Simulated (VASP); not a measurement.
Input of a VASP 6.6.1 run:

The input INCAR:

```
  ALGO = Normal
  DIPOL = 0.5 0.5 0.519
  EDIFF = 1E-7
  ENCUT = 520
  GGA = PE
  IDIPOL = 3
  ISIF = 2
  ISMEAR = -1
  LASPH = True
  LCHARG = True
  LDIPOL = True
  LELF = True
  LREAL = False
  LVACPOTAV = True
  LVHAR = True
  LWAVE = False
  NBANDS = 69
  NELM = 80
  PREC = Accurate
  SIGMA = 0.05
```

File KPOINTS:

```
k-points
0
Gamma
  7 7 1
```

POSCAR

```
Cu3N
1.0
    3.8140000000      0.0000000000      0.0000000000
    0.0000000000      3.8140000000      0.0000000000
    0.0000000000      0.0000000000     24.5350000000
Cu N
9 3
Direct
    0.0000000000      0.0000000000      0.3056857550
    0.5000000000      0.0000000000      0.3834114530
    0.0000000000      0.5000000000      0.3834114530
    0.0000000000      0.0000000000      0.4611371510
    0.5000000000      0.0000000000      0.5388628490
    0.0000000000      0.5000000000      0.5388628490
    0.0000000000      0.0000000000      0.6165885470
    0.5000000000      0.0000000000      0.6943142450
    0.0000000000      0.5000000000      0.6943142450
    0.0000000000      0.0000000000      0.3834114530
    0.0000000000      0.0000000000      0.5388628490
    0.0000000000      0.0000000000      0.6943142450
```

Potentials or basis: VASP PAW PBE potentials, release 64 (Cu, N).

Command:

```sh
$ cat potpaw_PBE.64/Cu/POTCAR potpaw_PBE.64/N/POTCAR > POTCAR
$ mpirun -np 1 vasp_std > vasp.out
```

Question: What does it give for the band gap on the k mesh?

Answer: None (metal or under the smearing width).

Question: Estimate the largest force.

Answer: 0.370 eV/Å.

Question: Predict the work function of the upper face.

Answer: 4.98 eV.

Forces in eV/Å, atoms in the order of the input:
```
Cu   0.000  0.000 -0.102
Cu   0.000  0.000 -0.101
Cu   0.000  0.000 -0.101
Cu   0.000  0.000  0.085
Cu   0.000  0.000 -0.013
Cu   0.000  0.000 -0.013
Cu   0.000  0.000  0.370
Cu   0.000  0.000  0.060
Cu   0.000  0.000  0.060
N    0.000  0.000  0.078
N    0.000  0.000 -0.194
N    0.000  0.000 -0.126
```

Caveat: the run has no spin polarisation.

The PBE single point behind this (12 atoms in its input) needed 9.3 min on one MPI rank of AMD EPYC 9R45 (Zen 5). The host was shared with other jobs.
